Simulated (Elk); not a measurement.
**FeSi2: levels along high-symmetry lines**

```
CELL_PARAMETERS angstrom
2.67941 0.00000 0.00000
0.00000 2.67941 0.00000
0.00000 0.00000 5.10487
ATOMIC_POSITIONS crystal
Fe 0.00000 0.00000 0.00000
Si 0.50000 0.50000 0.72860
Si 0.50000 0.50000 0.27140
```

Atoms are numbered in the order listed.

The cell is the one relaxed in the Materials Project (mp-20738), not relaxed further here; entries there can be hypothetical.

Spin polarisation is left out, and whether a magnetic state lies lower isn't shown here.

Level of theory: DFT, PBE, all-electron APW+lo, Dirac cores, scalar-relativistic bands (Elk 11.2.3 with local patches).

The runs use a Γ-centred 11×11×6 k mesh, Fermi–Dirac smearing of 0.0544 eV, R·Kmax = 8 on the mean sphere radius, lmax = 10, no spin polarisation; local orbitals for empty d or f shells were added to the species files; no run of a second program bears this one out, and levels, gaps and moments can depend on Elk's basis and start.

Points in fractions of the reciprocal vectors of this cell: Γ (0, 0, 0), X (0, 0.5, 0), M (0.5, 0.5, 0), Z (0, 0, 0.5), R (0, 0.5, 0.5), A (0.5, 0.5, 0.5). The path joins them by straight lines in the order Γ–X–M–Γ–Z–R–A–Z–X; legs that retrace an earlier one aren't tabulated. Energies are in eV from the Fermi level.

(1) Is there a gap?

(2) List the levels between -5 and 5 eV at the symmetry points.

## Answers

(1) None at this level of theory (metallic, semimetallic, or a small gap that the functional closes).

(2) 
Γ: -3.63, -1.69, -1.55 (×2), -0.69, 4.54 (×2)
X: -4.55, -3.87, -3.22, -2.15, -1.13, 0.11, 1.46, 2.31
M: -4.70 (×2), -4.53 (×2), -3.34, -2.29, 0.18, 0.44, 2.60, 2.95 (×2), 3.47 (×2), 3.55, 4.22
Z: -4.21, -3.61, -2.42, -1.59 (×2), -0.69, 2.52
R: -3.24, -2.47, -2.14, -1.14, 0.60, 2.34, 4.87, 4.92
A: -4.62, -3.37 (×2), -1.83, 0.18, 0.36 (×2), 1.13, 2.84, 3.91, 4.22

Time and hardware: the Elk run behind this (3 atoms in its input) needed 2.8 min of wall time on one thread of Arm Neoverse N1. Launch command: `OMP_NUM_THREADS=1 elk`. The host was shared with other jobs.
